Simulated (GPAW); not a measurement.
A run of GPAW 26.7.0 is set up as follows.

run.py

```python
import numpy as np
from ase.dft.bandgap import bandgap
from ase.io import read, write
from gpaw import GPAW, PW
from gpaw.response.df import DielectricFunction

atoms = read('POSCAR')

calc = GPAW(mode=PW(400),
            xc='PBE',
            kpts={'size': (2, 6, 5), 'gamma': True},
            occupations={'name': 'fermi-dirac', 'width': 0.05},
            nbands=37,
            convergence={'density': 1e-06},
            maxiter=60,
            txt='gpaw.txt')
atoms.calc = calc
energy = atoms.get_potential_energy()
calc.write('gs.gpw')
write('result.traj', atoms)
print(f'Energy: {energy:.6f} eV')
print('Fermi level:', round(calc.get_fermi_level(), 4), 'eV')
print(f'Gap: {bandgap(calc)[0]:.4f} eV, direct: {bandgap(calc, direct=True)[0]:.4f} eV')

dense = calc.fixed_density(kpts={'size': (4, 6, 5), 'gamma': True},
                           nbands=106, convergence={'bands': 100},
                           update_fermi_level=True, txt='dense.txt')
dense.write('dense.gpw', mode='all')

df = DielectricFunction('dense.gpw', frequencies=np.array([0.0]), hilbert=False, eta=0.001,
                        ecut=80, nbands=100, txt='df.txt')
for q_c in [[0.25, 0.0, 0.0], [0.5, 0.0, 0.0], [0.75, 0.0, 0.0], [0.25, 0.1666666667, 0.0], [0.5, 0.3333333333, 0.0], [0.75, 0.5, 0.0]]:
    e0, e = df.get_dielectric_function(xc='RPA', q_c=q_c, filename=None)
    q = np.linalg.norm(2 * np.pi * np.array(q_c) @ atoms.cell.reciprocal())
    print(q_c, f'|q| = {q:.4f} 1/A: eps {e0[0].real:.4f} without, {e[0].real:.4f} with local fields')
```

POSCAR

```
GeSe
1.0
   10.7900000000      0.0000000000      0.0000000000
    0.0000000000      3.8200000000      0.0000000000
    0.0000000000      0.0000000000      4.3800000000
Se Ge
4 4
Direct
    0.1480000000      0.2500000000      0.5030000000
    0.6480000000      0.2500000000      0.9970000000
    0.3520000000      0.7500000000      0.0030000000
    0.8520000000      0.7500000000      0.4970000000
    0.8790000000      0.2500000000      0.1060000000
    0.3790000000      0.2500000000      0.3940000000
    0.6210000000      0.7500000000      0.6060000000
    0.1210000000      0.7500000000      0.8940000000
```

Potentials or basis: GPAW PAW data sets (gpaw-data 1.2.1), pw.

The run is started by

```console
$ OMP_NUM_THREADS=1 python run.py
```

Predict the band gap on the k mesh.

0.72 eV, direct.

Caveat: an odd mesh through Γ misses points on the zone boundary, where band edges often lie.

Cost: the GPAW run behind this (8 atoms in its input) took 28 min of wall time on one thread of Arm Neoverse V1. The host was shared, so the time is rough.
